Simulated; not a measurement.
**GeS: one atom moved over a plane**

The calculation used DFT PBEsol, scalar-relativistic, plane waves, PAW. Settings: plane waves to 350 eV, k-mesh 10×10×10 (Γ-centred), Gaussian smearing 0.05 eV. No spin polarisation. Energies are free energies at this smearing, counted from the undisturbed cell; pressure is positive in compression.

Reference structure (as given, not relaxed at this level; it stands at -1.8 GPa; this form isn't the usual structure):

```
Ge S
1.0
     1.93412   -5.52900    0.00000
     1.93412    5.52900    0.00000
     0.00000    0.00000    3.86175
Ge S
2 2
Direct
  0.86170 0.13830 0.25000
  0.13830 0.86170 0.75000
  0.64910 0.35090 0.25000
  0.35090 0.64910 0.75000
```

The cell holds layers and no dispersion correction was added, so their binding is poorly described.

Atom 1 (Ge) is moved by p along (0.707, 0.707, 0.000) and q along (0.000, 0.000, 1.000) (Å), all else fixed. Points are written (p, q).

Energy above the undisturbed cell in eV/cell (a dash: not computed):

```csv
p \ q,-0.300,-0.150,0.000,0.150,0.300
-0.300,0.09,0.07,0.08,0.07,0.09
-0.150,0.02,0.01,0.02,0.01,0.02
0.000,0.00,-0.01,0.00,-0.01,0.00
0.150,0.07,0.06,0.06,0.06,0.07
0.300,0.28,0.25,0.25,0.25,0.28
```

Pressure in GPa:

```csv
p \ q,-0.300,-0.150,0.000,0.150,0.300
-0.300,-2.9,-3.6,-3.8,-3.6,-2.9
-0.150,-2.3,-2.9,-3.1,-2.9,-2.3
0.000,-1.1,-1.6,-1.8,-1.6,-1.1
0.150,0.6,0.2,0.0,0.2,0.6
0.300,3.0,2.6,2.4,2.6,3.0
```

Gap on the k-mesh in eV:

```csv
p \ q,-0.300,-0.150,0.000,0.150,0.300
-0.300,0.22,0.18,0.17,0.18,0.22
-0.150,0.37,0.37,0.36,0.37,0.37
0.000,0.56,0.56,0.56,0.56,0.56
0.150,0.75,0.76,0.74,0.76,0.75
0.300,0.92,0.90,0.89,0.90,0.92
```

Cost: 15 runs of about 4.3 core-minutes in all, on AMD EPYC 9R45 (Zen 5) (shared hosts).